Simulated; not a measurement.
# LiAu (Pm-3m): spin response to a magnetic field

Wanted for LiAu (Pm-3m): the spin response to a magnetic field.

Computed with an electronic-structure code through its Python package. Level of theory: DFT PBEsol, plane waves, PAW.

## 1. Starting point

It takes space group Pm-3m (No. 221, cubic). The conventional cell has a = 3.084 Å, b = 3.084 Å, c = 3.084 Å, α = 90.00°, β = 90.00°, γ = 90.00°. Li (site symmetry m-3m) is surrounded by 8 Au at 2.67 Å. Au (site symmetry m-3m) is surrounded by 8 Li at 2.67 Å.

No structure file is read: the coordinates are typed or built in the script.

## 2. The script

zeeman_liau.py reads:

```python
# -*- coding: utf-8 -*-
from dataclasses import dataclass

import dft
import numpy as np


@dataclass(frozen=True)
class Options:
    filling: str = "fermi_dirac"
    smearing_width: float = 0.15
    kmesh: tuple[int, ...] = (7, 7, 7)
    ecut: int = 420


opts = Options()

lattice = dft.Lattice.of(
    (3.08394824, 0.0, 0.0),
    (0.0, 3.08394824, 0.0),
    (0.0, 0.0, 3.08394824),
)
sites = [
    ("Li", (0.0, 0.0, 0.0)),
    ("Au", (0.5, 0.5, 0.5)),
]
crystal = dft.Crystal(lattice=lattice)
for symbol, position in sites:
    crystal = crystal.atom(symbol, position)

job = (
    crystal.calculation()
    .occupations(opts.filling, width=opts.smearing_width)
    .functional(dft.Functional.PBESOL)
    .kpoints(*opts.kmesh)
    .pseudopotentials("paw")
    .basis(opts.ecut)
    .spin("collinear")
)
rows = []
for tesla in [0, 100, 200, 400]:
    data = (job.magnetic_field(tesla) if tesla else job).run().report
    rows.append((tesla, data["magnetization_mub"], data["free_energy_ev"], data["components"].get("e_zeeman", 0.0)))
print("         B (T)      moment muB            F eV  Zeeman term eV")
for row in rows:
    print(f"{str(row[0]):>14s}  {row[1]:14.4f}  {row[2]:14.5f}  {row[3]:14.5f}")
slope = np.polyfit([row[0] for row in rows], [row[1] for row in rows], 1)[0]
print(f"dM/dB = {1000 * slope:.4f} muB per 1000 T per cell")
```

## 3. Launch

Run with:

```console
$ python zeeman_liau.py
```

What it wrote:

```text
RunWarning: this spin-polarised run has no starting moment large enough to seed its density, so its SCF can try parallel moments of its own, which can die out, and starts no order whose moments cancel. Behind that start scf.lower_state_search: light tries no other order and makes no probe for moments, and off searches [...]
         B (T)      moment muB            F eV  Zeeman term eV
             0          0.0000    -13211.10065         0.00000
           100          0.0052    -13211.10067        -0.00003
           200          0.0103    -13211.10071        -0.00012
           400          0.0206    -13211.10089        -0.00048
dM/dB = 0.0515 muB per 1000 T per cell
```

(Warnings from the package without file and line, shortened.)

It took 3 s on 1 thread of AMD EPYC 9R45 (Zen 5), shared host; peak memory 0.37 GiB.

Lines on the test bed's own set-up are left out of the output.

A comment line of the script is reworded here; the code is as run.

## 4. The engine's runs

One row for each of the 4 runs:

```
run  field (T)  energy from run 4 (meV/atom)  moment (μB/cell)  SCF cycles  CPU time (s)
  1        0.0                          0.12              0.00          11          0.41
  2      100.0                          0.11              0.01          16          0.64
  3      200.0                          0.09              0.01          16          0.64
  4      400.0                          0.00              0.02          16          0.66
```

Energies are free energies F = E - TS of the smeared occupations. 

## 5. Outcome

```
       quantity                          value
          dM/dB  0.0515 μB per 1000 T per cell
  runs compared                              4
range of energy                  0.12 meV/atom
```

What this shows: All 4 runs converged, in 11 to 16 cycles. Notes:
- For a metal this k-point mesh is coarse: on a finer one energies can move by several to tens of meV an atom and pressures by half a GPa or more, differences at one mesh by less.
- A Fermi-Dirac width this large means warm electrons, whose thermal share enters the free energy.
- Spin-orbit coupling, which matters for elements this heavy, is left out.
- This cell is a computed structure, which may not be the phase found in nature.
- Orbital magnetism is left out. The response of a metal hangs strongly on mesh and smearing, and a straight-line fit holds only where the moment is linear in the field.
